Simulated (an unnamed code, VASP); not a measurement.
**ZrN: VASP beside the unnamed code**

The input INCAR:

```
SYSTEM = ZrN
ALGO = Normal ; EDIFF = 1E-6
ENCUT = 520 ; GGA = PE
ISIF = 2 ; ISMEAR = 0
LASPH = .True. ; LCHARG = .True.
LELF = .True. ; LREAL = .False.
LVHAR = .True. ; LWAVE = .False.
NBANDS = 16 ; NELM = 100
PREC = Accurate ; SIGMA = 0.15
```

The input KPOINTS:

```
k-points
0
Gamma
  20 20 20
  0 0 0
```

File POSCAR:

```
ZrN
1.0
   -0.9593164866      1.9186329732      1.9186329732
    1.9186329732     -0.9593164866      1.9186329732
    1.9186329732      1.9186329732     -0.9593164866
Zr N
1 1
Direct
    0.0000000000      0.0000000000      0.0000000000
    0.5000000000      0.5000000000      0.5000000000
```

Input for the unnamed code:

```yaml
crystal:
  lattice:
    - [-0.9593164866, 1.9186329732, 1.9186329732]
    - [1.9186329732, -0.9593164866, 1.9186329732]
    - [1.9186329732, 1.9186329732, -0.9593164866]
  atoms:
    - { symbol: Zr, position: [0.0, 0.0, 0.0] }
    - { symbol: "N", position: [0.5, 0.5, 0.5] }
basis:
  ecutwfc: 420
kpoints:
  mp_grid: { grid: [20, 20, 20] }
hamiltonian:
  xc: pbe
scf:
  occupations: { method: gaussian, width: 0.15 }
output:
  forces: true
  stress: true
  eigenvalues: true
```

Alike in both runs: task single point; functional PBE; k mesh 20 × 20 × 20; occupations gaussian, width 0.15 eV; no spin polarisation.

|  | VASP | unnamed code |
| --- | --- | --- |
| version | VASP 6.6.1 | unnamed code |
| potentials or method | VASP PAW PBE potentials, release 64 (Zr_sv, N) | scalar-relativistic, plane waves, PAW |
| plane-wave cutoff (eV) | 520 | 420 |
| valence electrons in the cell | 17 | 17 |

|  | VASP | unnamed code | unnamed code less VASP |
| --- | --- | --- | --- |
| gap on the k mesh at the Fermi level (eV) | none | none | - |
| pressure (GPa) | -8.2 | -8.4 | -0.19 |

A gap of «none» marks a metal or a gap that the smearing closes.
